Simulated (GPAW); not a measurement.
An input for GPAW 26.7.0 (DyN):

run.py

```python
from ase.dft.bandgap import bandgap
from ase.io import read, write
from ase.units import GPa
from gpaw import GPAW, PW

atoms = read('DyN.xyz')
atoms.set_initial_magnetic_moments([5.0, 0.0])

calc = GPAW(mode=PW(1600),
            xc='LDA',
            kpts={'size': (7, 7, 7), 'gamma': True},
            occupations={'name': 'fermi-dirac', 'width': 0.05},
            setups='hgh',
            nbands=-14,
            convergence={'density': 1e-05, 'energy': 1e-05},
            maxiter=150,
            txt='gpaw.txt')
atoms.calc = calc
energy = atoms.get_potential_energy()
forces = atoms.get_forces()
stress = atoms.get_stress()
calc.write('gs.gpw')
write('result.traj', atoms)
print(f'Energy: {energy:.6f} eV')
print('Forces (eV/A):')
print(forces.round(4))
print('Stress (GPa):', (stress / GPa).round(3))
print('Moments:', calc.get_magnetic_moments().round(3))
print('Fermi level:', round(calc.get_fermi_level(), 4), 'eV')
print(f'Gap: {bandgap(calc)[0]:.4f} eV, direct: {bandgap(calc, direct=True)[0]:.4f} eV')

path = atoms.cell.bandpath('GXWKGLUWLK,UX', npoints=60, eps=1e-4)
bs_calc = calc.fixed_density(kpts=path, symmetry='off', nbands=-22,
                             convergence={'bands': 'CBM+6.0', 'eigenstates': 1e-6}, txt='bands.txt')
bs = bs_calc.band_structure()
bs.write('bs.json')
print(f'Gap on the path: {bandgap(bs_calc)[0]:.4f} eV')
```

File DyN.xyz:

```xyz
2
Lattice="0.0000000000 2.4525000000 2.4525000000 2.4525000000 0.0000000000 2.4525000000 2.4525000000 2.4525000000 0.0000000000" Properties=species:S:1:pos:R:3 pbc="T T T"
Dy     0.0000000000      0.0000000000      0.0000000000
N      2.4525000000      2.4525000000      2.4525000000
```

Potentials or basis: HGH pseudopotentials, pw.

Launch:

```bash
$ OMP_NUM_THREADS=1 python run.py
```

Task: Does this run start?

Result: The run stopped without a result. It printed:

gpaw.txt:

```text
__  _  _
 | _ |_)|_||  |
 |__||  | ||/\| - 26.7.0

Input parameters:
  mode=PW(ecut=1600.0),
  convergence={'density': 1e-05, 'energy': 1e-05},
  kpts=MonkhorstPack(size=(7, 7, 7), gamma=True),
  maxiter=150,
  nbands=-14,
  occupations=Occupations(name='fermi-dirac', width=0.05),
  setups={'default': 'hgh'},
  xc=XC(name='LDA')
```

On the terminal:

```text
Traceback (most recent call last):
  File "run.py", line 19, in <module>
  File "ase/atoms.py", line 1971, in get_potential_energy
  File "new/ase_interface.py", line 292, in get_potential_energy
  File "new/ase_interface.py", line 215, in calculate_property
  File "new/ase_interface.py", line 153, in iconverge
  File "new/ase_interface.py", line 258, in create_new_calculation
  File "new/calculation.py", line 158, in from_parameters
  File "new/calculation.py", line 135, in __init__
  File "dft.py", line 987, in create_dft_calculation_components
  File "dft.py", line 973, in dft_component_builder
  File "dft.py", line 136, in dft_components_builder
  File "pw/builder.py", line 37, in __init__
  File "pwfd/builder.py", line 20, in __init__
  File "new/builder.py", line 96, in __init__
  File "setup.py", line 1323, in __init__
  File "setup.py", line 50, in create_setup
KeyError: 'Dy'
```

The LDA band structure behind this (2 atoms in its input) lasted 0.63 s of wall time on one thread of Arm Neoverse V2. The host was shared with other jobs.
